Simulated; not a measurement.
**Straining SrSnO₃**

These are results of an electronic-structure code, DFT PBE, scalar-relativistic, plane waves, PAW, not measurements. (420 eV cutoff, 8×8×8 k-mesh, Gaussian smearing of 0.02 eV, no spin polarisation)

Starting point, cell and atoms relaxed:

```
CELL_PARAMETERS angstrom
4.10717 0.00000 0.00000
0.00000 4.10717 0.00000
0.00000 0.00000 4.10717
ATOMIC_POSITIONS crystal
Sr 0.50000 0.50000 0.50000
Sn 0.00000 0.00000 0.00000
O 0.50000 0.00000 0.00000
O 0.00000 0.00000 0.50000
O 0.00000 0.50000 0.00000
```

Deformation: c alone is stretched, the rest of the cell is held and the atoms relax, all within the symmetry that the strain leaves. Energies are extrapolated to zero smearing. Gaps are Kohn–Sham gaps over the whole zone.

| strain (%) | ΔE (meV/atom) | a (Å) | b (Å) | c (Å) | gap (eV) |
| --- | --- | --- | --- | --- | --- |
| -3.0 | 11.9 | 4.107 | 4.107 | 3.984 | 1.41 |
| -2.0 | 5.1 | 4.107 | 4.107 | 4.025 | 1.27 |
| -1.0 | 1.2 | 4.107 | 4.107 | 4.066 | 1.14 |
| +0.0 | 0.0 | 4.107 | 4.107 | 4.107 | 1.02 |
| +1.0 | 1.2 | 4.107 | 4.107 | 4.148 | 0.89 |
| +2.0 | 4.5 | 4.107 | 4.107 | 4.189 | 0.76 |
| +3.0 | 9.8 | 4.107 | 4.107 | 4.230 | 0.65 |

Task: What stiffness (1/V) d²E/dε² at zero strain does a cubic fit over all points give?

Result: A cubic fit gives (1/V) d²E/dε² = 279 GPa at zero strain (the elastic constant along c at held a and b).

Task: How fast does the gap move with strain on either side?

Result: -123 meV per percent on the compressed side and -129 meV per percent on the stretched side; it is indirect at -1.0 %, indirect at zero and indirect at +1.0 %.

Symmetry holds off the tilts and polar distortions that many cubic perovskites undergo.

Cost: 7 runs of about 0.62 core-minutes in all, on Intel Xeon Platinum 8488C (Sapphire Rapids) (shared hosts).